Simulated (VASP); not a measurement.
Set up this calculation in VASP 6.6.1, as the native input.

- Task: single point
- Functional: LDA
- Potentials or basis: VASP PAW LDA potentials, release 64 (Rb_sv, H)
- Cutoff: 520 eV
- k mesh: 8 × 8 × 8
- Occupations: gaussian, width 0.02 eV
- Spin: no spin polarisation
- Dipole correction: no
- Further INCAR settings: ALGO = Normal; EDIFF = 1e-06; NBANDS = 12

The structure of RbH lies in POSCAR:

```
RbH
1.0
    0.0000000000      2.8953221558      2.8953221558
    2.8953221558      0.0000000000      2.8953221558
    2.8953221558      2.8953221558      0.0000000000
Rb H
1 1
Direct
    0.0000000000      0.0000000000      0.0000000000
    0.5000000000      0.5000000000      0.5000000000
```

The cell isn't the ideal one: relaxed again under DFT LDA, scalar-relativistic, plane waves, PAW.

The input as run:

INCAR

```
SYSTEM = RbH
  ALGO = Normal
  EDIFF = 1E-6
  ENCUT = 520
  GGA = CA
  ISIF = 2
  ISMEAR = 0
  LASPH = .TRUE.
  LCHARG = .FALSE.
  LREAL = .FALSE.
  LWAVE = .FALSE.
  NBANDS = 12
  NELM = 100
  PREC = Accurate
  SIGMA = 0.02
```

KPOINTS

```
k-points
0
G
  8 8 8
  0 0 0
```

Potentials or basis: VASP PAW LDA potentials, release 64 (Rb_sv, H).

Command:

```console
$ cat potpaw_LDA.64/Rb_sv/POTCAR potpaw_LDA.64/H/POTCAR > POTCAR
$ mpirun -np 1 vasp_std > vasp.out
```

It gave:

```yaml
Pressure: 0.0 GPa
Band_gap_on_the_k_mesh: 2.42 eV, direct
```

Run time: 8 s on 1 thread of Intel(R) Xeon(R) 6975P-C (Granite Rapids), on a shared host, peak memory 0.15 GiB.
